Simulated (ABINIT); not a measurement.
Runs of ABINIT 10.8.3 (patched build) on BiClO. It takes space group P4/nmm (No. 129, tetragonal). The conventional cell has a = 3.886 Å, b = 3.886 Å, c = 7.349 Å, α = 90.00°, β = 90.00°, γ = 90.00°. Bi (site symmetry 4mm) is surrounded by 4 O at 2.31 Å. Cl (site symmetry 4mm) is surrounded by 5 Bi at 3.06 to 3.50 Å and 4 O at 3.24 Å and 4 Cl at 3.50 Å. O (site symmetry -4m2) has 4 Bi at 2.31 Å as nearest neighbours. 

```tsv
level	potentials or basis	k mesh	mesh quality	gap on the mesh (eV)	pressure (GPa)	largest force (eV/Å)
PBEsol	JTH PAW PBE v2.0	4 × 4 × 2	coarse	2.60	-0.6	0.11
LDA	JTH PAW LDA v2.0	6 × 6 × 3	not flagged	(c)	-	0.14
LDA	JTH PAW LDA v2.0	4 × 4 × 2	coarse	(a)	-	0.13
LDA	JTH PAW LDA v2.0	3 × 3 × 2	coarse	(b)	-	0.16
PBEsol	JTH PAW PBE v2.0	6 × 6 × 3	not flagged	2.70	-0.6	0.11
PBEsol	JTH PAW PBE v2.0	3 × 3 × 2	coarse	2.56	-0.7	0.12
```

Alike in all rows: task single point; no spin polarisation; cell as given; cutoff (eV) 680; smearing fermi-dirac 0.05 eV.

Question: Fill in the values left out.

Answer: (a) 2.57; (b) 2.54; (c) 2.67.

Caveats: some runs use coarse meshes; spin-orbit coupling is left out, which as a rule narrows the gap of such compounds by several tenths of an eV; an odd mesh through Γ misses points on the zone boundary, where band edges often lie (some runs); the PAW data sets were made with another functional, which shifts forces and pressure a little (some runs).

A k mesh can miss the band edges, and the runs leave out spin-orbit coupling on Bi.

Runs at the PBE level aren't shown here.

Wall-clock times with 6 atoms in the input: LDA single point (3 runs), 56 s to 3.5 min each; PBEsol single point (3 runs), 88 s to 4.1 min each. They ran on one thread of Arm Neoverse V1. Launch command: `abinit run.abi > log 2>&1`. This isn't a like-for-like benchmark. The hosts were shared with other jobs, which can slow a run.
